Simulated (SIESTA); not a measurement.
Crystal: BeSe.

```
Se Be
1.0
     0.00000    2.53500    2.53500
     2.53500    0.00000    2.53500
     2.53500    2.53500    0.00000
Se Be
1 1
Direct
  0.75000 0.75000 0.75000
  0.00000 0.00000 0.00000
```

Base run:

```yaml
Program: SIESTA 5.4.2
Functional: BLYP
Potentials_or_basis: PseudoDojo 0.4 standard (PBE files)
Basis: DZP (energy shift 0.003 Ry; two zetas on semicore shells)
Grid_cutoff: 800 Ry
Energy_shift: 0.003 Ry
k_mesh: 9 × 9 × 9
Occupations: fermi-dirac, width 0.05 eV
Spin: no spin polarisation
```

Its results: band gap on the k mesh 3.21 eV, indirect (least direct gap 5.34 eV); pressure 7.2 GPa.

Problem. After a change of settings the same cell gave: band gap on the k mesh 2.85 eV, indirect (least direct gap 5.12 eV); pressure 4.5 GPa. Which change was it?
A. functional from BLYP to revPBE
B. functional from BLYP to PBEsol; potentials or basis from PseudoDojo 0.4 standard (PBE files) to PseudoDojo 0.4 standard (PBEsol files)
C. functional from BLYP to RPBE
D. functional from BLYP to PBE

Solution. D.

PBE binds more tightly than BLYP, so the same cell stands under less pressure.

Caveats: short orbitals over semicore shells can move pressures by several GPa; the basis of atomic orbitals isn't converged, which shifts pressures, moduli and gaps; the potentials were made for another functional, which shifts forces and pressure (some runs); an odd mesh through Γ misses points on the zone boundary, where band edges often lie (some runs).

Run times: 12 timed runs behind this (inputs of 2 atoms) took 24 to 34 s of wall time each (median 27 s), on one thread of Arm Neoverse V1 or Arm Neoverse V2. Of these: BLYP band structure, 24 s; PBEsol band structure, 27 s; RPBE band structure, 28 s; PBE single point, 34 s; PBE+D3(BJ) single point, 34 s; PBE+D4 single point, 34 s. The times give a sense of scale, and aren't a controlled comparison. The hosts were shared with other jobs.
